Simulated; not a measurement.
## Epitaxial strain in HfRu: moduli and critical thickness

Level of theory: DFT PBEsol, scalar-relativistic, plane waves, PAW. Settings: 420 eV cutoff, 16×16×16 k-mesh, Gaussian smearing of 0.10 eV, no spin polarisation.

Starting point, cell and atoms relaxed:

```yaml
crystal:
  lattice:
    - [3.20877, 0.00000, 0.00000]
    - [0.00000, 3.20877, 0.00000]
    - [0.00000, 0.00000, 3.20877]
  atoms:
    - { symbol: Hf, position: [0.00000, 0.00000, 0.00000] }
    - { symbol: Ru, position: [0.50000, 0.50000, 0.50000] }
```

The a-b plane is strained alike in both directions, as on a substrate, while c and the atoms relax within the symmetry that the strain leaves. Stress is positive in compression; energies are free energies at the smearing used, per atom. In a metal the modulus and the response of c depend on the k mesh and the smearing, and in simple metals such as Al they can be off by tens of per cent.

Spin–orbit coupling is left out, which can shift energies with elements as heavy as these.

```csv
strain (%),c (Å),σ in plane (GPa),ΔE (meV/atom)
-3.0,3.2767,14.07,42.61
-2.0,3.2509,9.29,18.72
-1.0,3.2285,4.53,4.57
+0.0,3.2088,-0.05,0.00
+1.0,3.1899,-4.36,4.59
+2.0,3.1726,-8.42,17.90
+3.0,3.1566,-12.24,39.46
```

Get the biaxial modulus twice, from the stresses and from the energies of the innermost pair.

From stress: M = −Δσ/Δε = (4.53 − (-4.36)) / 0.020 = 444 GPa. Two in-plane directions each store σε/2, so the energy density is Mε²: M = (mean ΔE)/(V ε²) = 4.58 meV / (16.519 Å³ × 0.010²) × 0.16022 GPa Å³/meV = 445 GPa. The two agree.

How well does Mε², with M from the stresses, predict the outermost points?

41.2 meV predicted against 42.6 computed at -3.0 %; 41.2 meV predicted against 39.5 computed at +3.0 %. The departures hold terms beyond second order and the noise of the energies.

How does c respond, and up to what thickness can a film with 1 % or 2 % misfit stay coherent on a thick substrate?

c answers with ε_c = −0.60 ε. In an isotropic solid that ratio is 2ν/(1 − ν), so ν = r/(2 + r) = 0.23. A film of thickness h stores Mε²h per area, 44.4 mJ/m² per nm at 1 %. The Matthews–Blakeslee balance for pure edge misfit dislocations, h = b/(8πf(1 + ν)) × (ln(h/b) + 1), with b taken as the in-plane vector a = 3.21 Å, solved by iteration, gives 3.5 nm at f = 1 % and 1.2 nm at 2 %. This is an isotropic estimate in which the moduli cancel; the real Burgers vector, glide system, anisotropy and slow kinetics can shift it by a factor of a few, mostly upward.

Wall time of the runs with 2 atoms in the input, where recorded: PBEsol single point, 7.7 s; PBEsol cell relaxation (6 runs), 83 s to 1.7 min each. They ran on one thread of Arm Neoverse V1. Launch command: `dft run input.yaml --threads 1 --pin off --max-ram 2560MiB --backend cpu --events-out ev --progress --plain --runs-dir out`. This isn't a like-for-like benchmark. The hosts were shared, and the program was a development build.
